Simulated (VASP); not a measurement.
Runs of VASP 6.6.1 on KNbO3. Symmetry: Pm-3m, No. 221, cubic system. Conventional cell: a = 4.029 Å, b = 4.029 Å, c = 4.029 Å, α = 90.00°, β = 90.00°, γ = 90.00°. Nb (site symmetry m-3m) is surrounded by 6 O at 2.01 Å. K (site symmetry m-3m) has 12 O at 2.85 Å as nearest neighbours. Around O (site symmetry 4/mmm) lie 2 Nb at 2.01 Å. Measurements of this composition are mostly on another form, of space group No. 38.

```tsv
task	level	potentials or basis	spin	U	cell	k mesh	cutoff (eV)	smearing	optimiser	LDAUTYPE	hund's J	k mesh for the DOS	occupations for the DOS	gap on the mesh (eV)	pressure (GPa)	relaxed volume (Å³/atom)
single point	LDA	VASP PAW LDA potentials, release 64 (Nb_pv, K_sv, O)	off	-	as given	7 × 7 × 7	520	gaussian 0.05 eV	-	-	-	-	-	1.43	-5.6	-
relaxation of cell and atoms	BLYP	VASP PAW PBE potentials, release 64 (Nb_sv_GW, K_sv_GW, O_GW)	SOC, no magnetisation	-	relaxed	5 × 5 × 5	680	fermi-dirac 0.02 eV	BFGS	-	-	-	-	-	0.1	13.39
density of states	TPSS+D3	VASP PAW PBE potentials, release 64 (Nb_sv, K_sv, O)	SOC, no magnetisation	-	cell strained at random at fixed volume	5 × 5 × 5	520	tetrahedron	-	-	-	-	-	-	-3.3	-
single point	PBEsol+D4+U	VASP PAW PBE potentials, release 64 (Nb_pv, K_pv, O)	off	Nb d U = 8 eV	as given	7 × 7 × 7	500	gaussian 0.01 eV	-	-	-	-	-	(a)	(b)	-
relaxation of cell and atoms	PBEsol+D3(BJ)+U	VASP PAW PBE potentials, release 64 (Nb_sv, K_sv, O)	SOC, no magnetisation	Nb d U = 7 eV, J = 0.5 eV	relaxed	5 × 5 × 5	600	fermi-dirac 0.1 eV	FIRE	1	0.5	-	-	-	0.0	12.77
```

Q: Fill in the values left out.

A: (a) 2.52; (b) 6.1.

Caveats: the PAW data sets were made with another functional, which shifts forces and pressure a little (some runs); an odd mesh through Γ misses points on the zone boundary, where band edges often lie (some runs).

A k mesh can miss the band edges, and rows without SOC leave out spin-orbit coupling on Nb.

The runs don't all hold the same shells in valence.

Timing: 5 timed runs behind this (inputs of 5 atoms) took 21 s to 35 min of wall time each (median 16 min), on one MPI rank of AMD EPYC 9R45 (Zen 5). Among them: PBEsol+D4+U single point, 21 s; LDA single point, 50 s; BLYP cell relaxation with spin-orbit coupling, 16 min; PBEsol+D3(BJ)+U cell relaxation with spin-orbit coupling, 31 min. Launch command of the longest: `mpirun -np 1 vasp_ncl > vasp.out`. This isn't a like-for-like benchmark. The hosts were shared with other jobs, which can slow a run.
